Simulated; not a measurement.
# HgF: a single-point run

The task is a single-point run on HgF. The structure is shown as the input types it.

Computed with an electronic-structure code (density functional or hybrid calculation with the settings of its input, plane waves (as first typed), unless a step's input says otherwise).

2 further runs of the same task are left out: 2 that didn't finish.

## Step 1: The system as given

Symmetry: I4/mmm, No. 139, tetragonal system. The conventional cell has a = 3.593 Å, b = 3.593 Å, c = 11.015 Å, α = 90.00°, β = 90.00°, γ = 90.00°. Hg (site symmetry 4mm) has 1 F at 2.16 Å as nearest neighbours. F (site symmetry 4mm) is surrounded by 1 Hg at 2.16 Å.

Structure file:

```
Hg F
1.0
    -1.79633    1.79633    5.50737
     1.79633   -1.79633    5.50737
     1.79633    1.79633   -5.50737
Hg F
2 2
Direct
  0.11483 0.11483 0.00000
  0.88517 0.88517 0.00000
  0.31056 0.31056 0.00000
  0.68944 0.68944 0.00000
```

## Step 2: Running it

input.yaml reads:

```yaml
crystal:
  lattice:
    - [-1.7963348601, 1.7963348601, 5.5073681076]
    - [1.7963348601, -1.7963348601, 5.5073681076]
    - [1.7963348601, 1.7963348601, -5.5073681076]
  atoms:
    - { symbol: Hg, position: [0.1148333716, 0.1148333716, 0.0] }
    - { symbol: Hg, position: [0.8851666284, 0.8851666284, 0.0] }
    - { symbol: F, position: [0.3105602988, 0.3105602988, 0.0] }
    - { symbol: F, position: [0.6894397012, 0.6894397012, 0.0] }
kpoints:
  mp_grid: { grid: [8, 8, 8] }
hamiltonian:
  xc: pbesol
scf:
  occupations: { method: fixed }
  n_extra_bands: 5
  max_iter: 81
output:
  forces: true
  stress: true
  eigenvalues: true
basis:
  ecutwfc: 40
```

On the command line:

```sh
$ dft run input.yaml --threads 4 --pin off --max-ram 3686MiB --backend cpu --events-out ev --progress --plain --runs-dir out
```

Q: Will this input give a usable result? If not, why, and what should change?

The program finished normally, with warnings (band overlap at count, cushion resolved, cutoff below recommended). It gives a pressure of -4111 GPa and a largest force of 70.3 eV/Å, which is large.

Look at the input: basis.ecutwfc is 40. The basis cutoff is far too low: the plane waves can't represent the orbitals near the cores. The potentials' recommended cutoff is 420 eV.

To check: delete basis.ecutwfc (the default then holds).

Of two timed runs behind this (inputs of 4 atoms), the shorter took 0.51 s of wall time and the longer 1.8 s, on 4 threads (processor not recorded). Of these: PBEsol single point, 1.8 s. The program was a development build.
